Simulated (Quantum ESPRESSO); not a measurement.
# TiAs: relaxation of cell and atoms with PBEsol+D3(BJ)

The system is TiAs.

```xyz
4
Lattice="3.6802 0.0000 0.0000 -1.8401 3.1871 0.0000 0.0000 0.0000 6.0237" Properties=species:S:1:pos:R:3 pbc="T T T"
As    0.0000    2.1248    1.5059
As    1.8401    1.0624    4.5178
Ti    0.0000    0.0000    0.0000
Ti    0.0000    0.0000    3.0118
```

The cell is a database's computed one.

| Property | Result |
| --- | --- |
| Program | Quantum ESPRESSO 7.5 |
| Task | relaxation of cell and atoms |
| Functional | PBEsol |
| Dispersion | D3(BJ) |
| Potentials or basis | GBRV 1.5 PBEsol |
| Cutoff | 612 eV |
| Density cutoff | 4898 eV |
| k mesh | 8 × 8 × 5 |
| Occupations | fermi-dirac, width 0.05 eV |
| Spin | no spin polarisation |
| ASE optimiser | BFGS |
| Mixing beta | 0.5 |
| Most SCF iterations | 120 |
| SCF threshold | 8e-10 Ry |

The relaxed volume is 16.56 Å³/atom. The relaxed cell is a = 3.540 Å, b = 3.540 Å, c = 6.104 Å, α = 90.00°, β = 90.00°, γ = 120.00° and the space group after relaxing (to 0.05 Å) is P6_3/mmc (No. 194). The energy gained by relaxing is 28.6 meV/atom. The ionic steps are 10, the pressure after relaxing is 0.0 GPa and the band gap on the k mesh is none (metal or under the smearing width).

The path:
```
step  energy change (eV)  largest force (eV/Å)  pressure (GPa)  volume (Å³)
   1              0.0000                0.0000           -7.11        70.65
   2             -0.0248                0.0000           -6.19        70.06
   3             -0.0956                0.0000            0.68        66.35
   4             -0.0969                0.0000            0.15        66.59
   5             -0.0992                0.0000           -0.36        66.80
   6             -0.1048                0.0000           -1.09        67.05
   7             -0.1104                0.0000           -1.25        66.98
   8             -0.1139                0.0000           -0.70        66.58
   9             -0.1145                0.0000           -0.17        66.31
  10             -0.1146                0.0000           -0.01        66.24
```

Final structure:
```
As Ti
1.0
     3.53976    0.00000    0.00000
    -1.76988    3.06553    0.00000
     0.00000    0.00000    6.10433
As Ti
2 2
Cartesian
  0.0000 2.0437 1.5261
  1.7699 1.0218 4.5782
  0.0000 0.0000 0.0000
  0.0000 0.0000 3.0522
```

Levels at points of the mesh, in eV from the Fermi level:
| k point | band 13 | band 14 | band 15 | band 16 | band 17 | band 18 | band 19 | band 20 | band 21 | band 22 |
| --- | --- | --- | --- | --- | --- | --- | --- | --- | --- | --- |
| (0.00, 0.00, 0.00) | -2.69 | -1.45 | -0.06 | -0.06 | -0.02 | -0.02 | 0.61 | 1.29 | 1.29 | 1.60 |
| (0.00, -0.50, 0.00) | -3.75 | -3.08 | -2.88 | -1.59 | -1.08 | 0.33 | 1.15 | 1.40 | 1.74 | 1.77 |

Run time: 4.4 min on 2 MPI ranks on Arm Neoverse V1, on a shared host, peak memory 0.34 GiB a rank.

Caveat: pairwise dispersion overbinds metals, which lowers pressure and volume.
